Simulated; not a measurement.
InPt3 (Yixunite):

```
CELL_PARAMETERS angstrom
3.98800 0.00000 0.00000
0.00000 3.98800 0.00000
0.00000 0.00000 3.98800
ATOMIC_POSITIONS crystal
Pt 0.50000 0.00000 0.50000
Pt 0.00000 0.50000 0.50000
Pt 0.50000 0.50000 0.00000
In 0.00000 0.00000 0.00000
```

* Program: an electronic-structure code
* Task: relaxation of cell and atoms
* Functional: PBEsol
* Dispersion: D3(BJ)-ATM
* Potentials or basis: built-in PAW
* Cutoff: 420 eV (not typed: the program's choice for these potentials)
* k mesh: 7 × 7 × 7
* Occupations: fermi-dirac, width 0.05 eV
* Spin: no spin polarisation

At the start: volume 15.86 Å³/atom.

Q: How do energy, volume and symmetry change on relaxing?

A: It ends after 4 steps and the volume is 15.57 Å³/atom (-1.8 %); space group Pm-3m (No. 221, to 0.05 Å).

The path:
```
step  energy change (eV)  largest force (eV/Å)  volume (Å³)
   1              0.0000                0.0000        63.43
   2             -0.0161                0.0000        62.37
   3             -0.0163                0.0000        62.27
   4             -0.0157                0.0000        62.27
```

Final structure:
```
Pt In
1.0
     3.96370    0.00000    0.00000
     0.00000    3.96370    0.00000
     0.00000    0.00000    3.96370
Pt In
3 1
Direct
  0.50000 0.00000 0.50000
  0.00000 0.50000 0.50000
  0.50000 0.50000 0.00000
  0.00000 0.00000 0.00000
```

Caveat: the plane-wave basis is chosen anew once the cell has moved, so the energies of steps on either side of that aren't comparable; pairwise dispersion overbinds metals, which lowers pressure and volume; the PAW data sets come from PBE, with cores solved anew for the run's functional, which leaves a small shift of forces and pressure.

The run behind this (4 atoms in its input) took 8.5 s (wall time) on 2 threads of Arm Neoverse V2, with a peak memory of 0.37 GiB. Launch command: `dft run input.yaml --threads 2 --pin off --max-ram 5632MiB --backend cpu --events-out ev --progress --plain --runs-dir out`. The host was shared, so the time is rough. The program was a development build.
